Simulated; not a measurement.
Structure relaxation of CaGe₂

All numbers below come from an electronic-structure code, DFT PBE, scalar-relativistic, plane waves, PAW. Cutoff 420 eV, Γ-centred k mesh, Gaussian smearing, no spin polarisation in the final step.

A relaxed cell is given with its space group left out.

```
Ca Ge
1.0
     2.00631    1.15834    5.26184
    -2.00631    1.15834    5.26184
     0.00000   -2.31669    5.26184
Ca Ge
1 2
Cartesian
  0.0000 0.0000 0.0000
  0.0000 0.0000 12.5941
  0.0000 0.0000 3.1915
```

Energies over the elements count from the elements' standard structures at the same level, with no empirical corrections.

What space group does it have?

R-3m (No. 166). Conventional cell: a = 4.013 Å, c = 15.786 Å. Ca has 8 Ge at 3.11–3.19 Å and 6 Ca at 4.01 Å; Ge is coordinated by 3 Ge at 2.57 Å and 4 Ca at 3.11–3.19 Å.

How far does it lie from the elements in energy?

-0.49 eV/atom.

Is it a metal?

Yes, bands cross the Fermi level on the 12×12×12 mesh.

The final run used a 12×12×12 mesh on its 3-atom cell and 0.10 eV smearing. For metals, differences of a few meV/atom aren't resolved.

Cost: 2 runs of about 1.3 core-minutes in all, on Arm Neoverse V2 (shared hosts).